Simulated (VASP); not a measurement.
# Ga (I4/mmm) in VASP: settings compared, part 2 of 2

VASP 6.6.1. Earlier steps stand in the parts before.

### Step 4. Equation of state, PBEsol, 17.36 Å³/atom (volume scaled by 0.98)

The input, INCAR:

```
SYSTEM = Ga
PREC = Accurate
ENCUT = 520
EDIFF = 1E-7
ISMEAR = -1
SIGMA = 0.05
LREAL = .False.
LASPH = .True.
NELM = 80
ALGO = Normal
ISIF = 2
LWAVE = .False.
LCHARG = .False.
GGA = PS
NBANDS = 12
```

The input, KPOINTS:

```
regular mesh
0
Gamma
  13 13 13
  0 0 0
```

The input, POSCAR:

```
Ga
1.0
   -1.3751071731      1.3751071731      2.2957117997
    1.3751071731     -1.3751071731      2.2957117997
    1.3751071731      1.3751071731     -2.2957117997
Ga
1
Direct
    0.0000000000      0.0000000000      0.0000000000
```

Command:

```
cat potpaw_PBE.64/Ga_d/POTCAR > POTCAR
mpirun -np 1 vasp_std > vasp.out
```

Wall time 26 s (1 thread of Intel Xeon Platinum 8259CL at 2.50GHz (Skylake/Cascade Lake), shared host); peak memory 0.16 GiB.

It converged, with:

```yaml
Free_energy: -3.3367 eV
Pressure: 1.1 GPa
Band_gap_on_the_k_mesh: none (metal or under the smearing width)
```

Caveat: the PAW data sets were made with another functional, which shifts forces and pressure a little.

### Step 5. Equation of state, PBEsol, 18.07 Å³/atom (volume scaled by 1.02)

INCAR is that of step 4.

KPOINTS is that of step 4.

The input, POSCAR:

```
Ga
1.0
   -1.3935671902      1.3935671902      2.3265304007
    1.3935671902     -1.3935671902      2.3265304007
    1.3935671902      1.3935671902     -2.3265304007
Ga
1
Direct
    0.0000000000      0.0000000000      0.0000000000
```

Command:

```
cat potpaw_PBE.64/Ga_d/POTCAR > POTCAR
mpirun -np 1 vasp_std > vasp.out
```

Run time: 27 s. Hardware: 1 thread of Intel Xeon Platinum 8259CL at 2.50GHz (Skylake/Cascade Lake), shared host; peak memory 0.16 GiB.

The run converged. Its results:

```yaml
Free_energy: -3.3357 eV
Pressure: -1.4 GPa
Band_gap_on_the_k_mesh: none (metal or under the smearing width)
```

Caveat: the PAW data sets were made with another functional, which shifts forces and pressure a little.

### Step 6. Equation of state, PBEsol, 18.43 Å³/atom (volume scaled by 1.04)

INCAR is that of step 5.

KPOINTS is that of step 5.

The input, POSCAR:

```
Ga
1.0
   -1.4026165814      1.4026165814      2.3416381643
    1.4026165814     -1.4026165814      2.3416381643
    1.4026165814      1.4026165814     -2.3416381643
Ga
1
Direct
    0.0000000000      0.0000000000      0.0000000000
```

Potentials or basis: VASP PAW PBE potentials, release 64 (Ga_d).

Command:

```
cat potpaw_PBE.64/Ga_d/POTCAR > POTCAR
mpirun -np 1 vasp_std > vasp.out
```

It took 21 s on 1 thread of Intel Xeon Platinum 8259CL at 2.50GHz (Skylake/Cascade Lake), shared host; peak memory 0.16 GiB.

The run converged. Its results:

- Free energy: -3.3316 eV
- Pressure: -2.4 GPa
- Band gap on the k mesh: none (metal or under the smearing width)

Caveat: the PAW data sets were made with another functional, which shifts forces and pressure a little.

### Step 7. Equation of state, PBEsol, 18.78 Å³/atom (volume scaled by 1.06)

INCAR is that of step 6.

KPOINTS is that of step 6.

The input, POSCAR:

```
Ga
1.0
   -1.4115506858      1.4115506858      2.3565534592
    1.4115506858     -1.4115506858      2.3565534592
    1.4115506858      1.4115506858     -2.3565534592
Ga
1
Direct
    0.0000000000      0.0000000000      0.0000000000
```

Command:

```
cat potpaw_PBE.64/Ga_d/POTCAR > POTCAR
mpirun -np 1 vasp_std > vasp.out
```

It took 21 s on 1 thread of Intel Xeon Platinum 8259CL at 2.50GHz (Skylake/Cascade Lake), shared host; peak memory 0.16 GiB.

It converged, with:

| Item | Value |
| --- | --- |
| Free energy | -3.3253 eV |
| Pressure | -3.3 GPa |
| Band gap on the k mesh | none (metal or under the smearing width) |

Caveat: the PAW data sets were made with another functional, which shifts forces and pressure a little.

### Step 8. Equation of state, PBEsol

Potentials or basis: VASP PAW PBE potentials, release 64 (Ga_d).

This step only gathers the single runs of the series.

What came out:

```yaml
Equilibrium_volume: 17.65 Å³/atom
Bulk_modulus_at_fixed_shape_and_positions: 62 GPa
Pressure_derivative_of_the_bulk_modulus: 5.5
```

Energy against volume, from the lowest point:
| volume (Å³/atom) | energy (meV/atom) |
| --- | --- |
| 16.655 | 12.33 |
| 17.010 | 4.88 |
| 17.364 | 0.90 |
| 17.718 | 0.00 |
| 18.073 | 1.81 |
| 18.427 | 6.00 |
| 18.781 | 12.24 |

Caveat: the cell was scaled at fixed shape and fractional positions, which overstates the stiffness of a crystal with free parameters, most of all of layers and chains; the PAW data sets were made with another functional, which shifts forces and pressure a little.

### Step 9. Equation of state, PBE, 16.66 Å³/atom (volume scaled by 0.94)

The input, INCAR:

```
PREC = Accurate
ENCUT = 520
EDIFF = 1E-7
ISMEAR = -1
SIGMA = 0.05
LREAL = F
LASPH = T
NELM = 100
ALGO = Normal
ISIF = 2
LWAVE = F
LCHARG = F
GGA = PE
NBANDS = 12
```

The input, KPOINTS:

```
regular mesh
0
Gamma
  13 13 13
```

The input, POSCAR:

```
Ga
1.0
   -1.3561377546      1.3561377546      2.2640427644
    1.3561377546     -1.3561377546      2.2640427644
    1.3561377546      1.3561377546     -2.2640427644
Ga
1
Direct
    0.0000000000      0.0000000000      0.0000000000
```

Potentials or basis: VASP PAW PBE potentials, release 64 (Ga_d).

Command:

```
cat potpaw_PBE.64/Ga_d/POTCAR > POTCAR
mpirun -np 1 vasp_std > vasp.out
```

Wall time 24 s (1 thread of Intel Xeon Platinum 8559C (Emerald Rapids), shared host); peak memory 0.16 GiB.

Results (log left out):

| Item | Value |
| --- | --- |
| Free energy | -2.8368 eV |
| Pressure | 8.5 GPa |
| Band gap on the k mesh | none (metal or under the smearing width) |

### Step 10. Equation of state, PBE, 17.01 Å³/atom (volume scaled by 0.96)

The input, INCAR:

```
PREC = Accurate ; ENCUT = 520
EDIFF = 1E-7 ; ISMEAR = -1
SIGMA = 0.05 ; LREAL = F
LASPH = T ; NELM = 100
ALGO = Normal ; ISIF = 2
LWAVE = F ; LCHARG = F
GGA = PE ; NBANDS = 12
```

The input, KPOINTS:

```
Automatic mesh
0
Gamma
  13 13 13
```

The input, POSCAR:

```
Ga
1.0
   -1.3656883352      1.3656883352      2.2799872528
    1.3656883352     -1.3656883352      2.2799872528
    1.3656883352      1.3656883352     -2.2799872528
Ga
1
Direct
    0.0000000000      0.0000000000      0.0000000000
```

Command:

```
cat potpaw_PBE.64/Ga_d/POTCAR > POTCAR
mpirun -np 1 vasp_std > vasp.out
```

It took 26 s on 1 thread of Intel Xeon Platinum 8559C (Emerald Rapids), shared host; peak memory 0.16 GiB.

It converged, with:

| Property | Result |
| --- | --- |
| Free energy | -2.8536 eV |
| Pressure | 6.7 GPa |
| Band gap on the k mesh | none (metal or under the smearing width) |

### Step 11. Equation of state, PBE, 17.36 Å³/atom (volume scaled by 0.98)

The input, INCAR:

```
PREC = Accurate
ENCUT = 520
EDIFF = 1E-7
ISMEAR = -1
SIGMA = 0.05
LREAL = F
LASPH = T
NELM = 100
ALGO = Normal
ISIF = 2
LWAVE = F
LCHARG = F
GGA = PE
NBANDS = 12
```

The input, KPOINTS:

```
regular mesh
0
Gamma
  13 13 13
```

The input, POSCAR:

```
Ga
1.0
   -1.3751071731      1.3751071731      2.2957117997
    1.3751071731     -1.3751071731      2.2957117997
    1.3751071731      1.3751071731     -2.2957117997
Ga
1
Direct
    0.0000000000      0.0000000000      0.0000000000
```

Command:

```
cat potpaw_PBE.64/Ga_d/POTCAR > POTCAR
mpirun -np 1 vasp_std > vasp.out
```

Run time: 25 s. Hardware: 1 thread of Intel Xeon Platinum 8559C (Emerald Rapids), shared host; peak memory 0.16 GiB.

It converged, with:

| Quantity | Value |
| --- | --- |
| Free energy | -2.8665 eV |
| Pressure | 5.0 GPa |
| Band gap on the k mesh | none (metal or under the smearing width) |

### Step 12. Equation of state, PBE, 18.07 Å³/atom (volume scaled by 1.02)

The input, INCAR:

```
  ALGO = Normal
  EDIFF = 1E-7
  ENCUT = 520
  GGA = PE
  ISIF = 2
  ISMEAR = -1
  LASPH = T
  LCHARG = F
  LREAL = F
  LWAVE = F
  NBANDS = 12
  NELM = 60
  PREC = Accurate
  SIGMA = 0.05
```

The input, KPOINTS:

```
k-points
0
Gamma
  13 13 13
```

The input, POSCAR:

```
Ga
1.0
   -1.3935671902      1.3935671902      2.3265304007
    1.3935671902     -1.3935671902      2.3265304007
    1.3935671902      1.3935671902     -2.3265304007
Ga
1
Direct
    0.0000000000      0.0000000000      0.0000000000
```

Potentials or basis: VASP PAW PBE potentials, release 64 (Ga_d).

Command:

```
cat potpaw_PBE.64/Ga_d/POTCAR > POTCAR
mpirun -np 1 vasp_std > vasp.out
```

Run time: 24 s. Hardware: 1 thread of Intel Xeon Platinum 8559C (Emerald Rapids), shared host; peak memory 0.16 GiB.

Results (log left out):

| Quantity | Value |
| --- | --- |
| Free energy | -2.8826 eV |
| Pressure | 2.3 GPa |
| Band gap on the k mesh | none (metal or under the smearing width) |

### Step 13. Equation of state, PBE, 18.43 Å³/atom (volume scaled by 1.04)

The input, INCAR:

```
PREC     = Accurate       # precision mode
ENCUT    = 520            # plane-wave cutoff, eV
EDIFF    = 1E-7           # SCF threshold, eV
ISMEAR   = -1             # smearing method
SIGMA    = 0.05           # smearing width, eV
LREAL    = F              # projectors in reciprocal space
LASPH    = T              # aspherical terms in the spheres
NELM     = 60             # most SCF steps
ALGO     = Normal         # electronic algorithm
ISIF     = 2              # what is computed and relaxed
LWAVE    = F              # write WAVECAR
LCHARG   = F              # write CHGCAR
GGA      = PE             # functional
NBANDS   = 12             # bands
```

The input, KPOINTS:

```
Automatic mesh
0
Gamma
  13 13 13
```

The input, POSCAR:

```
Ga
1.0
   -1.4026165814      1.4026165814      2.3416381643
    1.4026165814     -1.4026165814      2.3416381643
    1.4026165814      1.4026165814     -2.3416381643
Ga
1
Direct
    0.0000000000      0.0000000000      0.0000000000
```

Command:

```
cat potpaw_PBE.64/Ga_d/POTCAR > POTCAR
mpirun -np 1 vasp_std > vasp.out
```

Run time: 24 s. Hardware: 1 thread of Intel Xeon Platinum 8559C (Emerald Rapids), shared host; peak memory 0.16 GiB.

Results (log left out):

```
Free energy            : -2.8865 eV
Pressure               : 1.2 GPa
Band gap on the k mesh : none (metal or under the smearing width)
```

### Step 14. Equation of state, PBE, 18.78 Å³/atom (volume scaled by 1.06)

The input, INCAR:

```
ALGO     = Normal         # electronic algorithm
EDIFF    = 1E-7           # SCF threshold, eV
ENCUT    = 520            # plane-wave cutoff, eV
GGA      = PE             # functional
ISIF     = 2              # what is computed and relaxed
ISMEAR   = -1             # smearing method
LASPH    = T              # aspherical terms in the spheres
LCHARG   = F              # write CHGCAR
LREAL    = F              # projectors in reciprocal space
LWAVE    = F              # write WAVECAR
NBANDS   = 12             # bands
NELM     = 60             # most SCF steps
PREC     = Accurate       # precision mode
SIGMA    = 0.05           # smearing width, eV
```

The input, KPOINTS:

```
k-points
0
Gamma
  13 13 13
```

The input, POSCAR:

```
Ga
1.0
   -1.4115506858      1.4115506858      2.3565534592
    1.4115506858     -1.4115506858      2.3565534592
    1.4115506858      1.4115506858     -2.3565534592
Ga
1
Direct
    0.0000000000      0.0000000000      0.0000000000
```

Command:

```
cat potpaw_PBE.64/Ga_d/POTCAR > POTCAR
mpirun -np 1 vasp_std > vasp.out
```

It took 22 s on 1 thread of Intel Xeon Platinum 8559C (Emerald Rapids), shared host; peak memory 0.16 GiB.

The run converged. Its results:

```
Free energy            : -2.8881 eV
Pressure               : 0.2 GPa
Band gap on the k mesh : none (metal or under the smearing width)
```

### Step 15. Equation of state, PBE

Potentials or basis: VASP PAW PBE potentials, release 64 (Ga_d).

This step only gathers the single runs of the series.

What came out:

* Equilibrium volume: 18.87 Å³/atom (rough: see the caveat)
* Bulk modulus at fixed shape and positions: 48 GPa (rough)

Energy against volume, from the lowest point:
```csv
volume (Å³/atom),energy (meV/atom)
16.655,51.33
17.010,34.56
17.364,21.60
17.718,12.03
18.073,5.48
18.427,1.58
18.781,0.00
```

Caveat: the minimum lies near or beyond the end of the volumes run; the cell was scaled at fixed shape and fractional positions, which overstates the stiffness of a crystal with free parameters, most of all of layers and chains.
